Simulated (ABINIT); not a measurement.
LiBr:

```
Br Li
1.0
     0.00000    2.75065    2.75065
     2.75065    0.00000    2.75065
     2.75065    2.75065    0.00000
Br Li
1 1
Cartesian
  2.7506 2.7506 2.7506
  0.0000 0.0000 0.0000
```

Base run:

- Program: ABINIT 10.8.3 (patched build)
- Functional: PBE
- Potentials or basis: PseudoDojo NC FR PBE v0.4 standard
- Cutoff: 898 eV
- k mesh: 6 × 6 × 6
- Occupations: fermi-dirac, width 0.05 eV
- Spin: spin-orbit coupling, no magnetisation

Its results: band gap on the k mesh 4.76 eV, direct.

Question: The run is repeated on the same cell with these changes: potentials or basis from PseudoDojo NC FR PBE v0.4 standard to PseudoDojo NC SR PBE v0.4.1 standard; cutoff from 898 eV to 816 eV; spin from spin-orbit coupling, no magnetisation to no spin polarisation. What comes out?

Answer: Band gap on the k mesh 4.94 eV, direct.

Spin-orbit coupling splits the band edges, which narrows the gap.

Wall-clock times with 2 atoms in the input: PBE single point, 7.9 s on one thread of Arm Neoverse V2; PBE single point with spin-orbit coupling, 50 s on one thread of Arm Neoverse V1. This isn't a like-for-like benchmark. The hosts were shared, so the times are rough.
